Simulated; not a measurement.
## AgBr: the effect of functional

The system is AgBr.

```
Ag Br
1.0
     0.00000    2.92644    2.92644
     2.92644    0.00000    2.92644
     2.92644    2.92644    0.00000
Ag Br
1 1
Direct
  0.00000 0.00000 0.00000
  0.50000 0.50000 0.50000
```

The cell isn't the ideal one: volume scaled by 1.06.

Alike in all runs:

| Item | Value |
| --- | --- |
| Program | unnamed code |
| Task | single point |
| Potentials or basis | all-electron LAPW, scalar-relativistic |
| Cutoff | 204 eV (chosen from the basis error) |
| Basis error allowed | 0.001 eV/atom |
| k mesh | 8 × 8 × 8 |
| Occupations | fermi-dirac, width 0.05 eV |
| Spin | no spin polarisation |

```tsv
functional	gap on the mesh (eV)	pressure (GPa)
LDA	0.39	-6.1
PBEsol	0.53	-3.8
r2SCAN	?	?
```

Task: What does the run with functional r2SCAN give?

Result: gap on the mesh 1.30 eV; pressure -1.4 GPa.

A k mesh can miss the band edges.

Runs at the PBE level aren't shown here.

Wall times with 2 atoms in the input: LDA single point, 7.5 s; PBEsol single point, 8.8 s; r2SCAN single point, 13 s. They ran on one thread of AMD EPYC 7R13 (Zen 3). This isn't a like-for-like benchmark. The hosts were shared, and the program was a development build.
